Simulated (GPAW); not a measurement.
Runs of GPAW 26.7.0 on Se. The typed cell holds 1 atom: a = 2.874 Å, b = 2.749 Å, c = 2.812 Å, α = 92.28°, β = 92.89°, γ = 88.84°. This isn't the form of Se at room conditions, which is trigonal, of chains.

```tsv
task	level	potentials or basis	cell	cutoff (eV)	maxiter	band path	band points	eigensolver	optimizer	other keys	gap on the mesh (eV)	pressure (GPa)
band structure	revPBE	the program's PAW data sets (release 1.2.1) made for this functional, pw	cell sheared at random, sigma 0.03, atoms nudged by 0.01 Å	600	150	XGY,LGZ,NGM,RG	100	-	-	-	-	3.0
single point	PBE	GPAW PAW data sets (gpaw-data 1.2.1), pw	cell sheared at random, sigma 0.03, atoms nudged by 0.01 Å	600	150	-	-	-	-	-	none	1.7
relaxation of cell and atoms	OLYP	PAW data sets generated in the run's folder for this functional, pw	relaxed from: cell sheared at random, sigma 0.03, atoms nudged by 0.01 Å	780	50	-	-	davidson	BFGS	several, not listed	none	0.0
single point	revTPSS+D4	GPAW PAW data sets (gpaw-data 1.2.1), pw	cell sheared at random, sigma 0.03, atoms nudged by 0.01 Å	600	150	-	-	davidson	-	-	none	(a)
```

Alike in all rows: no spin polarisation; k mesh 9 × 10 × 9; smearing fermi-dirac 0.05 eV.

Problem. Fill in the values left out.

Solution. (a) -3.0.

Caveats: the real-space grid changes only in steps as the cell moves (some runs); the PAW data sets were made with another functional, which shifts forces and pressure a little (some runs); pairwise dispersion overbinds metals, which lowers pressure and volume (some runs).

A k mesh can miss the band edges, and the runs leave out spin-orbit coupling on Se.

A gap of «none» marks a metal or a gap under the smearing width.

Wall time of the runs: PBE single point, 45 s; revPBE band structure, 52 s; revTPSS+D4 single point, 3.2 min; OLYP cell relaxation, 7 min. They ran on one thread of AMD EPYC 7R43 (Zen 3). The times give a sense of scale, and aren't a controlled comparison. The hosts were shared, so the times are rough.
